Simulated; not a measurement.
## CaAsH5O6: do the settings matter for the field gradients?

This input was run with an electronic-structure code:

```yaml
crystal:
  lattice:
    - [3.353807, -7.718446, 0.0]
    - [3.353807, 7.718446, 0.0]
    - [-3.125756, 0.0, 5.201326]
  atoms:
    - { symbol: Ca, position: [0.835813, 0.180626, 0.746997] }
    - { symbol: Ca, position: [0.180626, 0.835813, 0.246997] }
    - { symbol: H, position: [0.630433, 0.964769, 0.148359] }
    - { symbol: H, position: [0.964769, 0.630433, 0.648359] }
    - { symbol: H, position: [0.244722, 0.265236, 0.095809] }
    - { symbol: H, position: [0.265236, 0.244722, 0.595809] }
    - { symbol: H, position: [0.157245, 0.328939, 0.26689] }
    - { symbol: H, position: [0.328939, 0.157245, 0.76689] }
    - { symbol: H, position: [0.785563, 0.765362, 0.517211] }
    - { symbol: H, position: [0.765362, 0.785563, 0.017211] }
    - { symbol: H, position: [0.544236, 0.678109, 0.358833] }
    - { symbol: H, position: [0.678109, 0.544236, 0.858833] }
    - { symbol: As, position: [0.312036, 0.663124, 0.730546] }
    - { symbol: As, position: [0.663124, 0.312036, 0.230546] }
    - { symbol: O, position: [0.713798, 0.821262, 0.503945] }
    - { symbol: O, position: [0.327405, 0.178083, 0.610351] }
    - { symbol: O, position: [0.178083, 0.327405, 0.110351] }
    - { symbol: O, position: [0.821262, 0.713798, 0.003945] }
    - { symbol: O, position: [0.609693, 0.860475, 0.996676] }
    - { symbol: O, position: [0.860475, 0.609693, 0.496676] }
    - { symbol: O, position: [0.3805, 0.823579, 0.565765] }
    - { symbol: O, position: [0.823579, 0.3805, 0.065765] }
    - { symbol: O, position: [0.172927, 0.374475, 0.571747] }
    - { symbol: O, position: [0.374475, 0.172927, 0.071747] }
    - { symbol: O, position: [0.124734, 0.625854, 0.848471] }
    - { symbol: O, position: [0.625854, 0.124734, 0.348471] }
kpoints:
  mp_grid: { grid: [5, 5, 5] }
scf:
  occupations: { method: fermi_dirac, width: 0.02 }
hamiltonian:
  xc: pbe
  pseudopotentials: { kind: paw }
  dispersion: d3bj
output:
  forces: true
  stress: true
  populations: true
  efg:
    quadrupole_moments_barn: { Ca: -0.0408, H: 0.00285783, As: 0.311, O: -0.02558 }
    contact_densities: true
basis:
  ecutwfc: "14.7 Ry"
```

It converged. Of its output the block on the nuclei alone is shown, without the SCF iterations, energies, forces and stress (one atom of each set):

```
--- PAW observables at the nuclei: V_zz in 10²¹ V/m², potentials from the cell's mean, atoms counted from 1 ---
  atom   1  Ca V_zz =    -1.527755   η = 0.7063   by run symmetry: allowed   C_q = +1.5072 MHz
            electrostatic potential = -2208.142867 V   contact ρ = 41252.843108 e/Å³
  atom   3  H  V_zz =    +1.875834   η = 0.1807   by run symmetry: allowed   C_q = +0.1296 MHz
            electrostatic potential = -34.903526 V   contact ρ = 2.504726 e/Å³
  atom   5  H  V_zz =    +2.544505   η = 0.1437   by run symmetry: allowed   C_q = +0.1758 MHz
            electrostatic potential = -35.619496 V   contact ρ = 2.682780 e/Å³
  atom   7  H  V_zz =    +2.476605   η = 0.1442   by run symmetry: allowed   C_q = +0.1711 MHz
            electrostatic potential = -35.654119 V   contact ρ = 2.677778 e/Å³
  atom   9  H  V_zz =    +2.950805   η = 0.1757   by run symmetry: allowed   C_q = +0.2039 MHz
            electrostatic potential = -35.579262 V   contact ρ = 2.753337 e/Å³
  atom  11  H  V_zz =    +3.246665   η = 0.1531   by run symmetry: allowed   C_q = +0.2244 MHz
            electrostatic potential = -35.607410 V   contact ρ = 2.831343 e/Å³
  atom  13  As V_zz =    +8.229096   η = 0.5292   by run symmetry: allowed   C_q = +61.8824 MHz
            electrostatic potential = -4496.468024 V   contact ρ = 235482.439157 e/Å³
  atom  15  O  V_zz =   -10.486375   η = 0.7202   by run symmetry: allowed   C_q = +6.4860 MHz
            electrostatic potential = -610.469759 V   contact ρ = 2157.424650 e/Å³
  atom  16  O  V_zz =    -8.794688   η = 0.8169   by run symmetry: allowed   C_q = +5.4397 MHz
            electrostatic potential = -610.470742 V   contact ρ = 2157.937122 e/Å³
  atom  19  O  V_zz =    -9.703273   η = 0.8432   by run symmetry: allowed   C_q = +6.0017 MHz
            electrostatic potential = -609.946874 V   contact ρ = 2160.686689 e/Å³
  atom  21  O  V_zz =   +11.135949   η = 0.0743   by run symmetry: allowed   C_q = -6.8878 MHz
            electrostatic potential = -611.082683 V   contact ρ = 2161.713962 e/Å³
  atom  23  O  V_zz =   +11.208029   η = 0.0760   by run symmetry: allowed   C_q = -6.9324 MHz
            electrostatic potential = -610.976506 V   contact ρ = 2162.596596 e/Å³
  atom  25  O  V_zz =   +10.259185   η = 0.1885   by run symmetry: allowed   C_q = -6.3455 MHz
            electrostatic potential = -610.814088 V   contact ρ = 2161.690581 e/Å³
```

(1) Can these gradients be trusted, and how do they compare with a run on standard settings?

## Answers

(1) Not as converged values. Against the standard input the change is `basis.ecutwfc`: not typed → 14.7 Ry; `hamiltonian.dispersion`: not typed → d3bj. A site carries the number of its first atom; V_zz in 10²¹ V/m².

```json
{"site": "Ca", "atom": "1", "V_zz standard": "-1.79", "η standard": "0.84", "V_zz here": "-1.53", "η here": "0.71"}
{"site": "H3", "atom": "3", "V_zz standard": "2.37", "η standard": "0.13", "V_zz here": "1.88", "η here": "0.18"}
{"site": "H5", "atom": "5", "V_zz standard": "2.99", "η standard": "0.12", "V_zz here": "2.54", "η here": "0.14"}
{"site": "H7", "atom": "7", "V_zz standard": "2.94", "η standard": "0.12", "V_zz here": "2.48", "η here": "0.14"}
{"site": "H11", "atom": "11", "V_zz standard": "3.64", "η standard": "0.13", "V_zz here": "3.25", "η here": "0.15"}
{"site": "As", "atom": "13", "V_zz standard": "8.53", "η standard": "0.65", "V_zz here": "8.23", "η here": "0.53"}
{"site": "O15", "atom": "15", "V_zz standard": "-14.61", "η standard": "0.74", "V_zz here": "-10.49", "η here": "0.72"}
{"site": "O16", "atom": "16", "V_zz standard": "-12.00", "η standard": "0.85", "V_zz here": "-8.79", "η here": "0.82"}
{"site": "O19", "atom": "19", "V_zz standard": "-12.52", "η standard": "0.83", "V_zz here": "-9.70", "η here": "0.84"}
{"site": "O21", "atom": "21", "V_zz standard": "13.81", "η standard": "0.10", "V_zz here": "11.14", "η here": "0.07"}
{"site": "O23", "atom": "23", "V_zz standard": "13.96", "η standard": "0.07", "V_zz here": "11.21", "η here": "0.08"}
{"site": "O25", "atom": "25", "V_zz standard": "12.67", "η standard": "0.17", "V_zz here": "10.26", "η here": "0.19"}
```

The largest change of V_zz is on O15, from -14.61 to -10.49. In per cent, |V_zz| changes by -15 on Ca, -21 to -11 on H, -4 on As, -28 to -19 on O (all sites that start above 0.5). The table leaves out 1 of the 13 sites, with |V_zz| up to 3.37; their tensors move by 0.42 at most along any direction. The statements above cover all sites. The dispersion term itself leaves the density as it is. At these positions the changed run has forces up to 1.5 eV/Å, so its atoms aren't at their own equilibrium. SCF iterations: 8 and 10. New warnings: cutoff below recommended. In the changed run the cutoff of 200 eV lies below the one recommended for these PAW files, so its values aren't converged ones.

On the reference run: The largest force is 0.4 eV/Å, so the atoms aren't at the calculated equilibrium and relaxing them would move these values. The lattice is static: at room temperature water may turn and average the couplings of its hydrogen.

Run times: of two timed runs behind this (inputs of 26 atoms), the shorter needed 78 s of wall time and the longer 3 min, on one thread of Arm Neoverse V1. Launch command: `dft run input.yaml --threads 1 --pin off --max-ram 2560MiB --backend cpu --events-out ev --progress --plain --runs-dir out`. The hosts were shared, so the times are rough. The program was a development build.
